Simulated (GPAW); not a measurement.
MoW in GPAW: convergence with k mesh

MoW:

```
W Mo
1.0
     1.57928   -2.23430    0.00000
     1.57928    2.23430    0.00000
     0.00000    0.00000    4.48659
W Mo
1 1
Direct
  0.50000 0.50000 0.50000
  0.00000 0.00000 0.00000
```

The cell comes from a database or a generator and needn't be the stable form of this composition.

| Quantity | Value |
| --- | --- |
| Program | GPAW 26.7.0 |
| Task | convergence study |
| Functional | LDA |
| Potentials or basis | the program's PAW data sets (release 1.2.1) made for this functional |
| Cutoff | 600 eV |
| Basis | pw |
| k mesh | 2 × 2 × 2 |
| Occupations | fermi-dirac, width 0.05 eV |
| Spin | no spin polarisation |

These are the settings of the first run; the series varies k mesh, with any setting tied to it.

Hardware: 1 thread of Arm Neoverse V2 (shared host).

```
     k mesh  energy less the tightest run, at zero smearing (meV/atom)  pressure (GPa)  SCF cycles  CPU time (s)  peak memory (GiB)
  2 × 2 × 2                                                     162.04          -15.52          13           4.4               0.14
  3 × 3 × 2                                                     123.02           -9.14          10           4.6               0.14
  4 × 4 × 3                                                      59.42          -12.57          11             7               0.15
  5 × 5 × 3                                                      -9.59          -11.25          11           8.5               0.15
  7 × 7 × 4                                                       6.58          -12.15          10            19               0.16
  8 × 8 × 5                                                      -3.21          -11.67          10            25               0.17
  9 × 9 × 6                                                      -8.19          -12.02          10            39                0.2
11 × 11 × 7                                                       7.43          -11.49          10            55               0.23
14 × 14 × 8                                                       0.00          -11.88          10           110               0.33
```

Not settled before the last step: the energy (to 1 meV/atom), the pressure (to 0.1 GPa). Meshes of other sizes hit other points, so gaps and Fermi surfaces needn't settle smoothly. The tightest run that finished is the yardstick and may itself not be fully converged.

The run has no spin-orbit coupling, so splittings on W are missing.
